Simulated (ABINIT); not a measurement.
Runs of ABINIT 10.8.3 (patched build) on AlIr. It takes space group Pm-3m (No. 221, cubic). Conventional cell: a = 2.995 Å, b = 2.995 Å, c = 2.995 Å, α = 90.00°, β = 90.00°, γ = 90.00°. Around Ir (site symmetry m-3m) lie 8 Al at 2.59 Å. Al (site symmetry m-3m) has 8 Ir at 2.59 Å as nearest neighbours. The cell comes from a database or a generator and needn't be the stable form of this composition.

```tsv
level	V0 of scaled cells (Å³/atom)	B0 (GPa)
AM05	13.31	(c)
r2SCAN	(b)	249
PBEsol	13.38	249
LDA	13.17	258
SCAN	(a)	272
```

Alike in all rows: task equation of state; potentials or basis JTH PAW PBE v2.0; no spin polarisation; cell as given; k mesh 9 × 9 × 9; cutoff (eV) 517; smearing fermi-dirac 0.05 eV.

Task: Fill in the values left out.

Result: (a) 13.07; (b) 13.44; (c) 252.

Caveats: pressures at fixed basis lie under the slope of the energies; the PAW data sets were made with another functional, which shifts forces and pressure a little.

Run times: 5 timed runs behind this (inputs of 2 atoms) took 53 s to 4 min of wall time each (median 87 s), on one thread of Arm Neoverse V1. The hosts were shared, so the times are rough.
